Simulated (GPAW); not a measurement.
**TaF3 in GPAW: convergence with plane-wave cutoff (eV)**

The system is TaF3.

```
CELL_PARAMETERS angstrom
3.90120 0.00000 0.00000
0.00000 3.90120 0.00000
0.00000 0.00000 3.90120
ATOMIC_POSITIONS crystal
Ta 0.00000 0.00000 0.00000
F 0.00000 0.00000 0.50000
F 0.00000 0.50000 0.00000
F 0.50000 0.00000 0.00000
```

| Item | Value |
| --- | --- |
| Program | GPAW 26.7.0 |
| Task | convergence study |
| Functional | r2SCAN |
| Potentials or basis | GPAW PAW data sets (gpaw-data 1.2.1) |
| Cutoff | 300 eV |
| Basis | pw |
| k mesh | 5 × 5 × 5 |
| Occupations | fermi-dirac, width 0.05 eV |
| Spin | no spin polarisation |

These are the settings of the first run; the series varies plane-wave cutoff (eV), with any setting tied to it.

Hardware: 1 thread of Arm Neoverse V1, on a shared host.

| plane-wave cutoff (eV) | energy less the tightest run, at zero smearing (meV/atom) | pressure (GPa) | SCF cycles | CPU time (s) | peak memory (GiB) |
| --- | --- | --- | --- | --- | --- |
| 300 | 5594.74 | -187.86 | 11 | 14 | 0.26 |
| 350 | 2286.53 | -84.17 | 12 | 24 | 0.26 |
| 400 | 869.33 | -25.76 | 11 | 24 | 0.26 |
| 500 | 161.61 | 16.81 | 11 | 35 | 0.27 |
| 600 | 118.75 | 22.53 | 11 | 43 | 0.28 |
| 700 | 105.78 | 21.64 | 11 | 44 | 0.29 |
| 800 | 75.70 | 20.83 | 11 | 63 | 0.31 |
| 1000 | 20.98 | 21.38 | 11 | 83 | 0.33 |
| 1200 | 0.00 | 22.26 | 11 | 74 | 0.36 |

Not settled before the last step: the energy (to 1 meV/atom), the pressure (to 0.1 GPa). The tightest run that finished is the yardstick and may itself not be fully converged.

Caveat, for the tightest run too: so large a pressure means that the cell lies far from this level's equilibrium, or that cutoff or potentials fall short; the potentials were made for another functional, which shifts forces and pressure. Spin-orbit coupling is left out, which matters for the levels of Ta.
